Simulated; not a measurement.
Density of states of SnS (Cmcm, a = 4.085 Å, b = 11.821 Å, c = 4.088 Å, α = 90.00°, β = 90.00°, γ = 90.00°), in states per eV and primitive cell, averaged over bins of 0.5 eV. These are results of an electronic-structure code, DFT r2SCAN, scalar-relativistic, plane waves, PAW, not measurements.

Plane waves to 500 eV, a k mesh through Γ of 10×10×10 on the computed 4-atom cell and Gaussian smearing (0.02 eV); no spin polarisation.

The cell is relaxed at this level. The states (both spins) are summed by tetrahedra on a 15×15×15 mesh at the self-consistent density. Energies are bin centres; the table starts no lower than −8 eV and ends at 6 eV, or lower where the solved bands end.

The gap is 0.47 eV at this level, with the zero inside it.

```
E − E_F (eV) total S 3p Sn 5p Sn 5s S 3s
       -7.80   2.06  0.66   0.10   1.22  0.08
       -7.30   1.99  0.65   0.10   1.10  0.14
       -6.80   1.41  0.45   0.06   0.75  0.15
       -6.30   0.46  0.14   0.02   0.22  0.08
       -5.80   0.91  0.43   0.24   0.17  0.06
       -5.30   1.38  0.77   0.42   0.12  0.05
       -4.80   1.67  1.02   0.55   0.07  0.01
       -4.30   2.52  1.64   0.76   0.07  0.02
       -3.80   2.66  1.82   0.70   0.08  0.03
       -3.30   3.19  2.33   0.65   0.13  0.04
       -2.80   3.85  3.04   0.54   0.19  0.03
       -2.30   2.50  1.78   0.36   0.32  0.01
       -1.80   1.61  0.89   0.33   0.33  0.03
       -1.30   2.62  1.50   0.48   0.55  0.05
       -0.80   1.53  0.86   0.19   0.43  0.02
       -0.30   0.04  0.02   0.01   0.02  0.00
        0.20   0.02  0.00   0.01   0.00  0.00
        0.70   0.22  0.03   0.14   0.03  0.02
        1.20   1.57  0.17   1.06   0.10  0.16
        1.70   2.42  0.28   1.74   0.09  0.19
        2.20   2.33  0.38   1.63   0.08  0.12
        2.70   2.69  0.50   1.84   0.08  0.08
        3.20   2.69  0.56   1.72   0.08  0.06
        3.70   2.69  0.55   1.56   0.07  0.04
        4.20   2.87  0.62   1.63   0.06  0.04
        4.70   1.93  0.41   1.07   0.04  0.04
        5.20   2.49  0.46   1.31   0.03  0.05
        5.70   1.92  0.37   1.01   0.01  0.04
```

The columns after the total are the Löwdin projections on the occupied valence shells of the potentials. The rest of the total lies in shells that are empty in the free atom, which aren't projected, and between the atoms.

This form isn't the usual stable structure of the compound, though it has been observed.

Run times: 3 timed runs behind this (inputs of 2 to 32 atoms) needed 23 s to 3.4 min of wall time each, on 1 to 10 threads of Intel Xeon Platinum 8259CL (Skylake/Cascade Lake), where recorded. Among them: r2SCAN single point, 3.4 min on one thread. Launch command of the longest: `dft run input.yaml --threads 1 --pin off --max-ram 2560MiB --backend cpu --events-out ev --progress --plain --runs-dir out`. Some hosts were shared, and the program was a development build.
